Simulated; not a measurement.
Runs of the program on GdZn. Symmetry: Pm-3m, No. 221, cubic system. The conventional cell has a = 3.618 Å, b = 3.618 Å, c = 3.618 Å, α = 90.00°, β = 90.00°, γ = 90.00°. Gd (site symmetry m-3m) has 8 Zn at 3.13 Å as nearest neighbours. Around Zn (site symmetry m-3m) lie 8 Gd at 3.13 Å.

| level | potentials or basis | k mesh | cutoff (eV) | basis error allowed | pressure (GPa) | moment (μB) |
| --- | --- | --- | --- | --- | --- | --- |
| PBEsol | all-electron LAPW, scalar-relativistic | 5 × 5 × 5 | 197 | 0.001 eV/atom | -3.7 | (b) |
| PBEsol | all-electron LAPW, inner shells corrected to Dirac's equation | 7 × 7 × 7 | 197 | 0.001 eV/atom | -3.7 | 7.43 |
| r2SCAN | all-electron LAPW, scalar-relativistic | 7 × 7 × 7 | 197 | 0.001 eV/atom | -1.6 | 7.63 |
| PBEsol | all-electron PAW datasets made for the crystal | 7 × 7 × 7 | 280 | - | -3.7 | 7.43 |
| LDA | all-electron LAPW, scalar-relativistic | 7 × 7 × 7 | 197 | 0.001 eV/atom | (a) | 7.34 |

Alike in all rows: task band structure; spin collinear, ferromagnetic start; cell as given; smearing fermi-dirac 0.05 eV.

**Question.** Estimate the missing entries.

**Answer.** (a) -6.0; (b) 7.58.

Caveats: an open f shell can end in a state above the lowest; the k mesh is thin for a metal, which can move the energy by tens of meV per atom (some runs).

Not every run made on this cell is shown here.

Wall times with 2 atoms in the input: LDA band structure, 25 s on 2 threads of Arm Neoverse N1; PBEsol band structure (3 runs), 37 to 44 s each on 2 threads of Intel Xeon at 2.5 GHz (Skylake/Cascade Lake); r2SCAN band structure, 42 s on 2 threads of Arm Neoverse N1. The times give a sense of scale, and aren't a controlled comparison. The hosts were shared with other jobs. The program was a development build.
